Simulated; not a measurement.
Energy landscape near a Zn$_{2}$SeS structure

These are results of DFT PBEsol, scalar-relativistic, plane waves, PAW, not measurements.

Cutoff 420 eV; k points 8×8×6 on the computed 4-atom cell (Γ-centred); Gaussian smearing, width 0.02 eV; no spin polarisation.

Reference cell:

```xyz
4
Lattice="3.9093 0.0000 0.0000 0.0000 3.9093 0.0000 0.0000 0.0000 5.5221" Properties=species:S:1:pos:R:3 pbc="T T T"
Zn    1.9546    0.0000    4.2137
Zn    0.0000    1.9546    1.3084
Se    0.0000    0.0000    2.7611
S     1.9546    1.9546    0.0000
```

Each variant moves atoms of this cell by the vectors given, if any (Å), and then applies a symmetric strain (tensor components, Cartesian axes). The reference cell isn't relaxed at this level. Energies are per atom at zero smearing, counted from the lowest variant. Pressure is positive in compression.

1. strain (xx yy zz yz xz xy, %) -0.92 -0.13 -0.85 0.00 0.00 1.00; moves: Zn1 (0.000, 0.000, 0.021); Zn2 (0.000, 0.000, 0.131); Se3 (0.000, 0.000, -0.250); S4 (0.000, 0.000, 0.099)
2. strain (xx yy zz yz xz xy, %) -1.52 -0.04 3.03 0.00 0.00 -4.00; moves: Zn1 (0.000, 0.000, 0.108); Zn2 (0.000, 0.000, 0.082); Se3 (0.000, 0.000, -0.053); S4 (0.000, 0.000, -0.137)
3. strain (xx yy zz yz xz xy, %) -0.97 -0.97 -2.47 0.00 0.00 0.00; moves: Zn1 (0.000, 0.000, -0.085); Zn2 (0.000, 0.000, 0.085)
4. strain (xx yy zz yz xz xy, %) -1.07 -1.07 -4.07 0.00 0.00 0.00; moves: Zn1 (0.000, 0.000, -0.085); Zn2 (0.000, 0.000, 0.085)
5. strain (xx yy zz yz xz xy, %) 6.04 6.04 -2.96 -2.13 -2.13 -1.46; moves: Zn1 (0.067, 0.001, 0.001); Zn2 (-0.001, -0.067, -0.001); Se3 (-0.017, 0.017, 0.000); S4 (-0.049, 0.049, 0.000)

| variant | ΔE (meV/atom) | P (GPa) | largest force (eV/Å) | gap on mesh (eV) | space group |
| --- | --- | --- | --- | --- | --- |
| 1 | 111.9 | 2.37 | 3.06 | 1.37 | P2 |
| 2 | 39.0 | -1.31 | 1.34 | 1.16 | P2 |
| 3 | ? | ? | ? | ? | ? |
| 4 | 8.3 | 4.04 | 0.95 | 1.78 | P-4m2 |
| 5 | 53.9 | -6.09 | 0.29 | 0.81 | C2 |

Question: Give the withheld rows.

Answer:
```json
{"variant": "3", "ΔE (meV/atom)": "0.0", "P (GPa)": "2.48", "largest force (eV/Å)": "0.92", "gap on mesh (eV)": "1.74", "space group": "P-4m2"}
```

Cost: 5 timed runs behind this (PBEsol single point; inputs of 4 atoms) took 22 to 54 s of wall time each (median 52 s), on one thread (processor not recorded). Launch command: `dft run input.yaml --threads 1 --pin off --max-ram 1331MiB --backend cpu --events-out ev --progress --plain --runs-dir out`. The program was a development build.
